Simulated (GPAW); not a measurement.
TaS2:

```
Ta S
1.0
     3.33852    0.00000    0.00000
    -1.66926    2.89124    0.00000
     0.00000    0.00000   12.55107
Ta S
2 4
Direct
  0.00000 0.00000 0.75000
  0.00000 0.00000 0.25000
  0.33333 0.66667 0.37347
  0.66667 0.33333 0.87347
  0.66667 0.33333 0.62653
  0.33333 0.66667 0.12653
```

The cell is a database's computed one.

```yaml
Program: GPAW 26.7.0
Task: relaxation of cell and atoms
Functional: LDA
Potentials_or_basis: the program's PAW data sets (release 1.2.1) made for this functional
Cutoff: 600 eV
Basis: pw
k_mesh: 6 × 6 × 2
Occupations: fermi-dirac, width 0.05 eV
Spin: no spin polarisation
```

At the start: pressure -5.5 GPa; volume 20.19 Å³/atom.

Task: How do energy, volume and symmetry change on relaxing?

Result: Over 13 steps the energy falls by 33.1 meV/atom and the volume is 17.73 Å³/atom (-12.2 %); space group P6_3/mmc (No. 194, to 0.05 Å).

Step by step:
```tsv
step	energy change (eV)	largest force (eV/Å)	pressure (GPa)	volume (Å³)
1	0.0000	0.2249	-5.54	121.15
2	-0.0221	0.1026	-4.70	120.55
3	-0.0738	0.3987	-0.81	117.63
4	-0.0851	0.3905	-0.46	117.03
5	-0.1227	0.1078	0.10	114.35
6	-0.1244	0.0462	-0.24	114.38
7	-0.1267	0.0243	-0.67	114.36
8	-0.1312	0.1103	-1.19	114.10
9	-0.1432	0.2495	-2.01	112.99
10	-0.1639	0.3969	-2.71	110.25
11	-0.1820	0.3890	-2.33	107.57
12	-0.1947	0.2036	-1.03	105.82
13	-0.1988	0.0195	-0.02	106.40
```

Final structure:
```xyz
6
Lattice="3.2676 0.0000 0.0000 -1.6338 2.8298 0.0000 0.0000 0.0000 11.5070" Properties=species:S:1:pos:R:3 pbc="T T T"
Ta    0.0000    0.0000    8.6302
Ta    0.0000    0.0000    2.8767
S     0.0000    1.8865    4.4297
S     1.6338    0.9433   10.1832
S     1.6338    0.9433    7.0773
S     0.0000    1.8865    1.3238
```

Caveat: the k mesh is coarse (spacing up to 0.36 Å⁻¹), so the values aren't converged; the real-space grid changes only in steps as the cell moves.

The LDA cell relaxation behind this (6 atoms in its input) needed 10 min of wall time on one thread of Arm Neoverse V1. The host was shared with other jobs, which can slow a run.
